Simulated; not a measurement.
# FeSe2

The cell (6 atoms) is FeSe2 as an experimental structure (space group Pnnm). Source: COD entry 9017436; it may be a high-temperature, high-pressure or metastable form.

```
CELL_PARAMETERS angstrom
4.78850 0.00000 0.00000
0.00000 5.77820 0.00000
0.00000 0.00000 3.58210
ATOMIC_POSITIONS crystal
Fe 0.00000 0.00000 0.00000
Fe 0.50000 0.50000 0.50000
Se 0.21480 0.36920 0.00000
Se 0.78520 0.63080 0.00000
Se 0.71480 0.13080 0.50000
Se 0.28520 0.86920 0.50000
```

Atoms are numbered from 1 in the order listed.

Computed with an electronic-structure code, DFT, PBEsol, PAW, plane waves, scalar-relativistic.

- Plane-wave cutoff: 420 eV
- k-point mesh: 4×4×6 (Γ-centred)
- Occupations: Fermi–Dirac smearing, 0.05 eV
- Valence electrons: 96

Gaps of semilocal functionals run low against measured ones.

Orders that need a larger cell or non-collinear spins weren't tried.

Question: Which state comes out lowest among 13 converged runs with various starts and settings? Give the order, the site moments and the gap.

Answer: Non-magnetic, a gap of 0.42 eV on the k-mesh.

The run behind this (6 atoms in its input) took 30 s (wall time) on 2 threads (processor not recorded). The program was a development build.
